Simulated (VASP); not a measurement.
# InGaAs2 (P-4m2) in VASP: settings compared, part 2 of 2

VASP 6.6.1. The steps go on from the part before.

### 5 Equation of state, PBE, 27.14 Å³/atom (volume scaled by 1.02)

File INCAR:

```
SYSTEM = InGaAs2
PREC = Accurate ; ENCUT = 520
EDIFF = 1E-7 ; ISMEAR = -1
SIGMA = 0.05 ; LREAL = .FALSE.
LASPH = .TRUE. ; NELM = 100
ALGO = Normal ; ISIF = 2
LWAVE = .FALSE. ; LCHARG = .FALSE.
GGA = PE ; NBANDS = 26
```

File KPOINTS:

```
Automatic mesh
0
G
  6 6 5
  0 0 0
```

File POSCAR:

```
InGaAs2
1.0
    4.2529821572      0.0000000000      0.0000000000
    0.0000000000      4.2529821572      0.0000000000
    0.0000000000      0.0000000000      6.0016335746
In As Ga
1 2 1
Direct
    0.0000000000      0.0000000000      0.5000000000
    0.0000000000      0.5000000000      0.2315250000
    0.5000000000      0.0000000000      0.7684750000
    0.5000000000      0.5000000000      0.0000000000
```

On the command line:

```console
$ cat potpaw_PBE.64/In_d/POTCAR potpaw_PBE.64/As/POTCAR potpaw_PBE.64/Ga_d/POTCAR > POTCAR
$ mpirun -np 1 vasp_std > vasp.out
```

Wall time 36 s (1 thread of Intel Xeon 6975P-C (Granite Rapids), shared host); peak memory 0.26 GiB.

It converged, with:

- Free energy: -15.8964 eV
- Pressure: -0.9 GPa
- Largest force: 0.033 eV/Å
- Band gap on the k mesh: none (metal or under the smearing width)

### 6 Equation of state, PBE, 27.67 Å³/atom (volume scaled by 1.04)

File INCAR:

```
SYSTEM = InGaAs2
ALGO = Normal ; EDIFF = 1E-7
ENCUT = 520 ; GGA = PE
ISIF = 2 ; ISMEAR = -1
LASPH = .True. ; LCHARG = .False.
LREAL = .False. ; LWAVE = .False.
NBANDS = 26 ; NELM = 80
PREC = Accurate ; SIGMA = 0.05
```

File KPOINTS:

```
k-points
0
Gamma
  6 6 5
  0 0 0
```

File POSCAR:

```
InGaAs2
1.0
    4.2805996983      0.0000000000      0.0000000000
    0.0000000000      4.2805996983      0.0000000000
    0.0000000000      0.0000000000      6.0406063132
In As Ga
1 2 1
Direct
    0.0000000000      0.0000000000      0.5000000000
    0.0000000000      0.5000000000      0.2315250000
    0.5000000000      0.0000000000      0.7684750000
    0.5000000000      0.5000000000      0.0000000000
```

Potentials or basis: VASP PAW PBE potentials, release 64 (In_d, As, Ga_d).

On the command line:

```console
$ cat potpaw_PBE.64/In_d/POTCAR potpaw_PBE.64/As/POTCAR potpaw_PBE.64/Ga_d/POTCAR > POTCAR
$ mpirun -np 1 vasp_std > vasp.out
```

Wall time 32 s (1 thread of Intel Xeon 6975P-C (Granite Rapids), shared host); peak memory 0.26 GiB.

Results (log left out):

```
Free energy            : -15.8780 eV
Pressure               : -1.9 GPa
Largest force          : 0.015 eV/Å
Band gap on the k mesh : none (metal or under the smearing width)
```

### 7 Equation of state, PBE, 28.20 Å³/atom (volume scaled by 1.06)

File INCAR:

```
SYSTEM = InGaAs2
PREC = Accurate
ENCUT = 520
EDIFF = 1E-7
ISMEAR = -1
SIGMA = 0.05
LREAL = .FALSE.
LASPH = .TRUE.
NELM = 80
ALGO = Normal
ISIF = 2
LWAVE = .FALSE.
LCHARG = .FALSE.
GGA = PE
NBANDS = 26
```

File KPOINTS:

```
regular mesh
0
G
  6 6 5
  0 0 0
```

File POSCAR:

```
InGaAs2
1.0
    4.3078653997      0.0000000000      0.0000000000
    0.0000000000      4.3078653997      0.0000000000
    0.0000000000      0.0000000000      6.0790825500
In As Ga
1 2 1
Direct
    0.0000000000      0.0000000000      0.5000000000
    0.0000000000      0.5000000000      0.2315250000
    0.5000000000      0.0000000000      0.7684750000
    0.5000000000      0.5000000000      0.0000000000
```

On the command line:

```console
$ cat potpaw_PBE.64/In_d/POTCAR potpaw_PBE.64/As/POTCAR potpaw_PBE.64/Ga_d/POTCAR > POTCAR
$ mpirun -np 1 vasp_std > vasp.out
```

Wall time 38 s (1 thread of Intel Xeon 6975P-C (Granite Rapids), shared host); peak memory 0.26 GiB.

It converged, with:

| Quantity | Value |
| --- | --- |
| Free energy | -15.8481 eV |
| Pressure | -2.7 GPa |
| Band gap on the k mesh | none (metal or under the smearing width) |

### 8 Equation of state, PBE

No new run: the results of the series are fitted here.

Results:

- Equilibrium volume: 26.66 Å³/atom
- Bulk modulus at fixed shape and positions: 54 GPa
- Pressure derivative of the bulk modulus: 4.7

Energy against volume, from the lowest point:
```csv
volume (Å³/atom),energy (meV/atom)
25.011,19.23
25.543,8.48
26.075,2.22
26.607,0.00
27.139,1.39
27.671,5.98
28.203,13.44
```

Caveat: the cell was scaled at fixed shape and fractional positions, which overstates the stiffness of a crystal with free parameters, most of all of layers and chains.

### 9 Equation of state, PBEsol, 25.01 Å³/atom (volume scaled by 0.94)

File INCAR:

```
SYSTEM = InGaAs2
PREC = Accurate
ENCUT = 520
EDIFF = 1E-7
ISMEAR = -1
SIGMA = 0.05
LREAL = .False.
LASPH = .True.
NELM = 100
ALGO = Normal
ISIF = 2
LWAVE = .False.
LCHARG = .False.
GGA = PS
NBANDS = 26
```

File KPOINTS:

```
regular mesh
0
Gamma
  6 6 5
  0 0 0
```

File POSCAR:

```
InGaAs2
1.0
    4.1387524862      0.0000000000      0.0000000000
    0.0000000000      4.1387524862      0.0000000000
    0.0000000000      0.0000000000      5.8404373589
In As Ga
1 2 1
Direct
    0.0000000000      0.0000000000      0.5000000000
    0.0000000000      0.5000000000      0.2315250000
    0.5000000000      0.0000000000      0.7684750000
    0.5000000000      0.5000000000      0.0000000000
```

Potentials or basis: VASP PAW PBE potentials, release 64 (In_d, As, Ga_d).

On the command line:

```console
$ cat potpaw_PBE.64/In_d/POTCAR potpaw_PBE.64/As/POTCAR potpaw_PBE.64/Ga_d/POTCAR > POTCAR
$ mpirun -np 1 vasp_std > vasp.out
```

Wall time 32 s (1 thread of Intel Xeon 6975P-C (Granite Rapids), shared host); peak memory 0.25 GiB.

Results (log left out):

```
Free energy            : -17.4819 eV
Pressure               : 1.0 GPa
Largest force          : 0.107 eV/Å
Band gap on the k mesh : none (metal or under the smearing width)
```

Caveat: the PAW data sets were made with another functional, which shifts forces and pressure a little.

### 10 Equation of state, PBEsol, 25.54 Å³/atom (volume scaled by 0.96)

INCAR is that of step 9.

KPOINTS is that of step 9.

File POSCAR:

```
InGaAs2
1.0
    4.1678995908      0.0000000000      0.0000000000
    0.0000000000      4.1678995908      0.0000000000
    0.0000000000      0.0000000000      5.8815685546
In As Ga
1 2 1
Direct
    0.0000000000      0.0000000000      0.5000000000
    0.0000000000      0.5000000000      0.2315250000
    0.5000000000      0.0000000000      0.7684750000
    0.5000000000      0.5000000000      0.0000000000
```

On the command line:

```console
$ cat potpaw_PBE.64/In_d/POTCAR potpaw_PBE.64/As/POTCAR potpaw_PBE.64/Ga_d/POTCAR > POTCAR
$ mpirun -np 1 vasp_std > vasp.out
```

It took 31 s on 1 thread of Intel Xeon 6975P-C (Granite Rapids), shared host; peak memory 0.26 GiB.

Results (log left out):

```
Free energy            : -17.4870 eV
Pressure               : -0.3 GPa
Largest force          : 0.083 eV/Å
Band gap on the k mesh : none (metal or under the smearing width)
```

Caveat: the PAW data sets were made with another functional, which shifts forces and pressure a little.

### 11 Equation of state, PBEsol, 26.07 Å³/atom (volume scaled by 0.98)

INCAR is that of step 10.

KPOINTS is that of step 10.

File POSCAR:

```
InGaAs2
1.0
    4.1966446342      0.0000000000      0.0000000000
    0.0000000000      4.1966446342      0.0000000000
    0.0000000000      0.0000000000      5.9221323782
In As Ga
1 2 1
Direct
    0.0000000000      0.0000000000      0.5000000000
    0.0000000000      0.5000000000      0.2315250000
    0.5000000000      0.0000000000      0.7684750000
    0.5000000000      0.5000000000      0.0000000000
```

On the command line:

```console
$ cat potpaw_PBE.64/In_d/POTCAR potpaw_PBE.64/As/POTCAR potpaw_PBE.64/Ga_d/POTCAR > POTCAR
$ mpirun -np 1 vasp_std > vasp.out
```

It took 29 s on 1 thread of Intel Xeon 6975P-C (Granite Rapids), shared host; peak memory 0.26 GiB.

The run converged. Its results:

| Quantity | Value |
| --- | --- |
| Free energy | -17.4755 eV |
| Pressure | -1.5 GPa |
| Largest force | 0.060 eV/Å |
| Band gap on the k mesh | none (metal or under the smearing width) |

Caveat: the PAW data sets were made with another functional, which shifts forces and pressure a little.

### 12 Equation of state, PBEsol, 27.14 Å³/atom (volume scaled by 1.02)

INCAR is that of step 11.

KPOINTS is that of step 11.

File POSCAR:

```
InGaAs2
1.0
    4.2529821572      0.0000000000      0.0000000000
    0.0000000000      4.2529821572      0.0000000000
    0.0000000000      0.0000000000      6.0016335746
In As Ga
1 2 1
Direct
    0.0000000000      0.0000000000      0.5000000000
    0.0000000000      0.5000000000      0.2315250000
    0.5000000000      0.0000000000      0.7684750000
    0.5000000000      0.5000000000      0.0000000000
```

Potentials or basis: VASP PAW PBE potentials, release 64 (In_d, As, Ga_d).

On the command line:

```console
$ cat potpaw_PBE.64/In_d/POTCAR potpaw_PBE.64/As/POTCAR potpaw_PBE.64/Ga_d/POTCAR > POTCAR
$ mpirun -np 1 vasp_std > vasp.out
```

Wall time 31 s (1 thread of Intel Xeon 6975P-C (Granite Rapids), shared host); peak memory 0.26 GiB.

Results (log left out):

| Property | Result |
| --- | --- |
| Free energy | -17.4096 eV |
| Pressure | -3.4 GPa |
| Largest force | 0.021 eV/Å |
| Band gap on the k mesh | none (metal or under the smearing width) |

Caveat: the PAW data sets were made with another functional, which shifts forces and pressure a little.

### 13 Equation of state, PBEsol, 27.67 Å³/atom (volume scaled by 1.04)

INCAR is that of step 12.

KPOINTS is that of step 12.

File POSCAR:

```
InGaAs2
1.0
    4.2805996983      0.0000000000      0.0000000000
    0.0000000000      4.2805996983      0.0000000000
    0.0000000000      0.0000000000      6.0406063132
In As Ga
1 2 1
Direct
    0.0000000000      0.0000000000      0.5000000000
    0.0000000000      0.5000000000      0.2315250000
    0.5000000000      0.0000000000      0.7684750000
    0.5000000000      0.5000000000      0.0000000000
```

On the command line:

```console
$ cat potpaw_PBE.64/In_d/POTCAR potpaw_PBE.64/As/POTCAR potpaw_PBE.64/Ga_d/POTCAR > POTCAR
$ mpirun -np 1 vasp_std > vasp.out
```

Run time: 29 s. Hardware: 1 thread of Intel Xeon 6975P-C (Granite Rapids), shared host; peak memory 0.27 GiB.

The run converged. Its results:

- Free energy: -17.3585 eV
- Pressure: -4.3 GPa
- Largest force: 0.004 eV/Å
- Band gap on the k mesh: none (metal or under the smearing width)

Caveat: the PAW data sets were made with another functional, which shifts forces and pressure a little.

### 14 Equation of state, PBEsol, 28.20 Å³/atom (volume scaled by 1.06)

INCAR is that of step 13.

KPOINTS is that of step 13.

File POSCAR:

```
InGaAs2
1.0
    4.3078653997      0.0000000000      0.0000000000
    0.0000000000      4.3078653997      0.0000000000
    0.0000000000      0.0000000000      6.0790825500
In As Ga
1 2 1
Direct
    0.0000000000      0.0000000000      0.5000000000
    0.0000000000      0.5000000000      0.2315250000
    0.5000000000      0.0000000000      0.7684750000
    0.5000000000      0.5000000000      0.0000000000
```

On the command line:

```console
$ cat potpaw_PBE.64/In_d/POTCAR potpaw_PBE.64/As/POTCAR potpaw_PBE.64/Ga_d/POTCAR > POTCAR
$ mpirun -np 1 vasp_std > vasp.out
```

Wall time 29 s (1 thread of Intel Xeon 6975P-C (Granite Rapids), shared host); peak memory 0.26 GiB.

Results (log left out):

- Free energy: -17.2971 eV
- Pressure: -5.0 GPa
- Largest force: 0.011 eV/Å
- Band gap on the k mesh: none (metal or under the smearing width)

Caveat: the PAW data sets were made with another functional, which shifts forces and pressure a little.

### 15 Equation of state, PBEsol

Potentials or basis: VASP PAW PBE potentials, release 64 (In_d, As, Ga_d).

This step only gathers the single runs of the series.

What came out:

```yaml
Equilibrium_volume: 25.43 Å³/atom
Bulk_modulus_at_fixed_shape_and_positions: 61 GPa
Pressure_derivative_of_the_bulk_modulus: 4.7
```

Energy against volume, from the lowest point:
| volume (Å³/atom) | energy (meV/atom) |
| --- | --- |
| 25.011 | 1.27 |
| 25.543 | 0.00 |
| 26.075 | 2.89 |
| 26.607 | 9.48 |
| 27.139 | 19.35 |
| 27.671 | 32.12 |
| 28.203 | 47.47 |

Caveat: the cell was scaled at fixed shape and fractional positions, which overstates the stiffness of a crystal with free parameters, most of all of layers and chains; the PAW data sets were made with another functional, which shifts forces and pressure a little.
